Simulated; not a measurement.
input.yaml

```yaml
crystal:
  lattice:
    - [3.8634827889, 0.0, 0.0]
    - [-1.9317413945, 3.3458742423, 0.0]
    - [0.0, 0.0, 6.34144315]
  atoms:
    - { symbol: Al, position: [0.33333333, 0.66666667, 6.9e-05] }
    - { symbol: Al, position: [0.66666667, 0.33333333, 0.500069] }
    - { symbol: P, position: [0.33333333, 0.66666667, 0.374931] }
    - { symbol: P, position: [0.66666667, 0.33333333, 0.874931] }
basis:
  ecutwfc: 420
kpoints:
  mp_grid: { grid: [9, 9, 4] }
hamiltonian:
  xc: pbe
scf:
  occupations: { method: gaussian, width: 0.02 }
output:
  forces: true
  stress: true
  eigenvalues: true
  write_density: true
  write_potential: true
  elf: true
  volumetric_format: npy
relax:
  adjacent_minimum: "off"
  f_tol: 0.005
  max_steps: 80
  cell: { stress_tol: 0.05 }
```

Command:
```bash
dft run input.yaml --threads 1 --pin off --max-ram 2560MiB --backend cpu --events-out ev --progress --plain --runs-dir out
```

Computed with DFT PBE, scalar-relativistic, plane waves, PAW.

From the run's log, abridged:

```
Pseudopotentials: kind: paw
Pseudopotential: Al, paw, valence charge 3, recommended cutoff 420 eV (normal)
Pseudopotential: P, paw, valence charge 5, recommended cutoff 420 eV (normal)
Functional definition: PBE
Crystal: 4 atoms, lattice volume = 81.974 Å³
Basis set: ecut = 420 eV, 1617 PW (Γ), exchange–correlation on 54×54×90 points (8 copies of the dense FFT grid, shifted against one another)
Bands: 12, of which v1, the nominal top of the filled ones, is band 8 counted from 1 (7 counted from 0)
Symmetry: 12 space group operations
Space group: P63mc (ITA 186), of the structure as read, at distance tolerance 4.3e-5 Å
k-points: 36 of 324 (time reversal used)
Initial density: superposition of atomic densities (neutral atoms: chi_scale 0, normalization atom), corrected by the library's trained network
Initial wavefunctions: pseudopotential atomic-orbital guess
Functional: x = pbe(κ = 0.804, μ = 0.21951497), c = pbe(β = 0.06672455)
SCF iter   1: F=—  HF=-2588.865349 eV  |F-HF|=—  |Δ(HF+E_count)|=         —  Δρ=1.17e-3  dr2=1.76e-3  ethr=1.77e-3  ⟨swp⟩=7.7  Hψ=3578  notcnv=0
SCF iter   2: F=—  HF=-2588.864817 eV  |F-HF|=—  |Δ(HF+E_count)|=   5.32e-4  Δρ=3.64e-4  dr2=6.67e-5  ethr=1.10e-5  ⟨swp⟩=2.9  Hψ=1208  notcnv=0
SCF iter   3: F=—  HF=-2588.864859 eV  |F-HF|=—  |Δ(HF+E_count)|=   4.22e-5  Δρ=1.72e-4  dr2=1.48e-5  ethr=4.17e-7  ⟨swp⟩=2.5  Hψ=715  notcnv=0
SCF iter   4: F=—  HF=-2588.864893 eV  |F-HF|=—  |Δ(HF+E_count)|=   3.36e-5  Δρ=1.29e-5  dr2=1.11e-7  ethr=9.25e-8  ⟨swp⟩=2.0  Hψ=700  notcnv=0
SCF iter   5: F=-2588.864893 eV  HF=-2588.864893 eV  |F-HF|=1.08e-8  |Δ(HF+E_count)|=   1.43e-7  Δρ=3.46e-6  dr2=6.45e-9  ethr=6.96e-10  ⟨swp⟩=2.1  Hψ=740  notcnv=0
SCF iter   6: F=-2588.864893 eV  HF=-2588.864893 eV  |F-HF|=2.77e-10  |Δ(HF+E_count)|=   1.24e-8  Δρ=4.67e-7  dr2=1.14e-10  ethr=4.03e-11  ⟨swp⟩=7.3  Hψ=3145  notcnv=0
SCF 1 converged in 6 iterations: F = -2588.864893 eV  dr2 = 1.14e-10
relax step   1: F+E_penalty+E_count = -2588.86489321 eV  Δ(F+E_penalty+E_count) = +0.000e0 eV  max|allowed force component| = 1.228e-3 eV/Å  Δτ_max = 0.0000 Å  P = +1.622 GPa  Ω = 81.974 Å³  (6 SCF iters, dr2 threshold 1.00e-7 eV, accepted)
Crystal: 4 atoms, lattice volume = 83.163 Å³
Basis set: ecut = 420 eV, 1665 PW (Γ), exchange–correlation on 54×54×90 points (8 copies of the dense FFT grid, shifted against one another)
Initial density: handed on by an earlier stage of this run
Initial wavefunctions: those handed on with the density
SCF iter   1: F=—  HF=-2588.872297 eV  |F-HF|=—  |Δ(HF+E_count)|=         —  Δρ=7.64e-4  dr2=8.17e-4  ethr=5.37e-6  ⟨swp⟩=2.4  Hψ=3507  notcnv=0
SCF iter   2: F=—  HF=-2588.872065 eV  |F-HF|=—  |Δ(HF+E_count)|=   2.32e-4  Δρ=2.76e-4  dr2=7.22e-5  ethr=5.10e-6  ⟨swp⟩=2.7  Hψ=753  notcnv=0
SCF iter   3: F=—  HF=-2588.871993 eV  |F-HF|=—  |Δ(HF+E_count)|=   7.23e-5  Δρ=7.78e-5  dr2=6.82e-6  ethr=4.51e-7  ⟨swp⟩=2.1  Hψ=667  notcnv=0
SCF iter   4: F=-2588.871994 eV  HF=-2588.871994 eV  |F-HF|=1.61e-7  |Δ(HF+E_count)|=   7.68e-7  Δρ=1.74e-5  dr2=1.87e-7  ethr=2.50e-9  ⟨swp⟩=10.5  Hψ=4198  notcnv=0
SCF 2 converged in 4 iterations: F = -2588.871994 eV  dr2 = 1.87e-7
relax step   2: F+E_penalty+E_count = -2588.87199369 eV  Δ(F+E_penalty+E_count) = -7.100e-3 eV  max|allowed force component| = 2.863e-4 eV/Å  Δτ_max = 0.0000 Å  P = +0.367 GPa  Ω = 83.163 Å³  energy of the carried Pulay correction = -2.294e-4 eV  (4 SCF iters, dr2 threshold 4.00e-7 eV, accepted)
Crystal: 4 atoms, lattice volume = 83.518 Å³
SCF iter   1: F=—  HF=-2588.872422 eV  |F-HF|=—  |Δ(HF+E_count)|=         —  Δρ=2.24e-4  dr2=7.09e-5  ethr=4.60e-7  ⟨swp⟩=2.5  Hψ=3437  notcnv=0
SCF iter   2: F=—  HF=-2588.872345 eV  |F-HF|=—  |Δ(HF+E_count)|=   7.75e-5  Δρ=8.53e-5  dr2=6.82e-6  ethr=4.43e-7  ⟨swp⟩=2.6  Hψ=753  notcnv=0
SCF iter   3: F=—  HF=-2588.872344 eV  |F-HF|=—  |Δ(HF+E_count)|=   3.22e-7  Δρ=2.43e-5  dr2=6.82e-7  ethr=4.26e-8  ⟨swp⟩=2.2  Hψ=681  notcnv=0
SCF iter   4: F=-2588.872344 eV  HF=-2588.872344 eV  |F-HF|=1.88e-8  |Δ(HF+E_count)|=   1.51e-7  Δρ=5.44e-6  dr2=1.84e-8  ethr=2.18e-9  ⟨swp⟩=11.3  Hψ=3594  notcnv=0
SCF 3 converged in 4 iterations: F = -2588.872344 eV  dr2 = 1.84e-8
relax step   3: F+E_penalty+E_count = -2588.87234436 eV  Δ(F+E_penalty+E_count) = -3.507e-4 eV  max|allowed force component| = 4.593e-4 eV/Å  Δτ_max = 0.0002 Å  P = +0.011 GPa  Ω = 83.518 Å³  energy of the carried Pulay correction = -2.972e-4 eV  (4 SCF iters, dr2 threshold 3.49e-7 eV, accepted)
Initial wavefunctions: pseudopotential atomic-orbital guess (no wavefunctions were taken with the density)
SCF iter   1: F=—  HF=-2588.872748 eV  |F-HF|=—  |Δ(HF+E_count)|=         —  Δρ=1.50e-5  dr2=3.48e-8  ethr=4.17e-8  ⟨swp⟩=4.4  Hψ=5089  notcnv=0
SCF iter   2: F=—  HF=-2588.872688 eV  |F-HF|=—  |Δ(HF+E_count)|=   6.01e-5  Δρ=7.69e-6  dr2=9.30e-9  ethr=2.18e-10  ⟨swp⟩=2.6  Hψ=813  notcnv=0
SCF iter   3: F=—  HF=-2588.872688 eV  |F-HF|=—  |Δ(HF+E_count)|=   1.56e-7  Δρ=5.53e-7  dr2=2.54e-10  ethr=5.81e-11  ⟨swp⟩=2.0  Hψ=724  notcnv=0
SCF iter   4: F=-2588.872688 eV  HF=-2588.872688 eV  |F-HF|=1.55e-11  |Δ(HF+E_count)|=  1.04e-10  Δρ=1.66e-7  dr2=1.55e-11  ethr=1.00e-12  ⟨swp⟩=8.2  Hψ=2619  notcnv=0
SCF 4 converged in 4 iterations: F = -2588.872688 eV  dr2 = 1.55e-11
SCF converged after 4 iterations
Free energy (F): -2588.872688 eV
Harris-Foulkes:  -2588.872688 eV  (|F-HF|=1.55e-11)
Internal energy: -2588.872688 eV  (E = F + TS)
E sigma→0 (E₀):  -2588.872688 eV
Fermi energy:    5.896561 eV
--- Per-component energies (eV) ---
  E_band       = 6.719977
  E_kinetic    = 186.285970
  E_local      = -169.431016  (includes V_loc(G=0)·N_el)
  E_nonlocal   = 88.847241
  E_hartree    = 51.525135
  E_xc         = -202.549247
  E_vxc        = -179.438558  (∫ρ·V_xc dr)
  E_paw        = -2073.662009  (= ΣΔE_a)
  E_vpaw       = -22.593932  (= ΣTr[D̂ρ^β])
  E_aug_tail   = 0.000002  (compensation charges beyond the density's cutoff)
  E_ewald      = -469.888764
  E_smearing   =  0.000000  (= −TS)
--- Forces (eV/Å), atoms counted from 1 ---
  atom   1  Al     0.00000000     0.00000000     0.00044502
  atom   2  Al     0.00000000     0.00000000     0.00044502
  atom   3  P      0.00000000     0.00000000    -0.00044926
  atom   4  P      0.00000000     0.00000000    -0.00044926
--- Stress (GPa, compression-positive) ---
        0.016548       0.000000       0.000000
        0.000000       0.016548       0.000000
        0.000000       0.000000       0.022073
  P = ⅓ Tr σ = 0.0184 GPa (0.184 kbar)
--- Band table (eV; the first three rows and the last of 36) ---
  k-point 0: bands = ["-6.5663", "-4.9478", "-0.6219", "3.9870", "3.9870", "4.7880", "4.8964", "4.8964", "7.2484", "8.0106", "9.1220", "9.1220"]
  k-point 1: bands = ["-6.3987", "-5.2999", "0.0639", "3.5673", "4.0997", "4.0997", "4.7381", "4.7381", "7.4618", "8.6937", "9.2325", "9.2325"]
  k-point 2: bands = ["-5.9281", "-5.9281", "1.6580", "1.6580", "4.3966", "4.3966", "4.3966", "4.3966", "8.0589", "8.0589", "9.6340", "9.6340"]
  k-point 35: bands = ["-4.4390", "-4.4390", "-0.2860", "-0.2860", "1.5373", "1.5373", "3.6878", "3.6878", "7.9771", "7.9771", "9.6223", "9.6223"]
--- Relaxed structure (3 steps of the walk, 3 accepted, 1 SCFs on fresh bases) ---
  F+E_penalty+E_count = -2588.87268821 eV   max|allowed force component| = 4.471e-4 eV/Å   (the final SCF, on the basis selected at the relaxed cell)
  cell:  # Å, volume = 83.5181 Å³
    - [3.88767502, 0.0, 0.0]
    - [-1.94383751, 3.36682533, 0.0]
    - [0.0, 0.0, 6.38072481]
  atoms:
    - { symbol: Al, position: [0.33333333, 0.66666666, 4.36902198e-5] }
    - { symbol: Al, position: [0.66666666, 0.33333333, 0.50004369] }
    - { symbol: P, position: [0.33333333, 0.66666666, 0.37495630] }
    - { symbol: P, position: [0.66666666, 0.33333333, 0.87495630] }
```

The relaxation met its thresholds.

Time: 18 s on 1 thread of Intel(R) Xeon(R) Platinum 8488C (Sapphire Rapids), on a shared host, peak memory 0.51 GiB.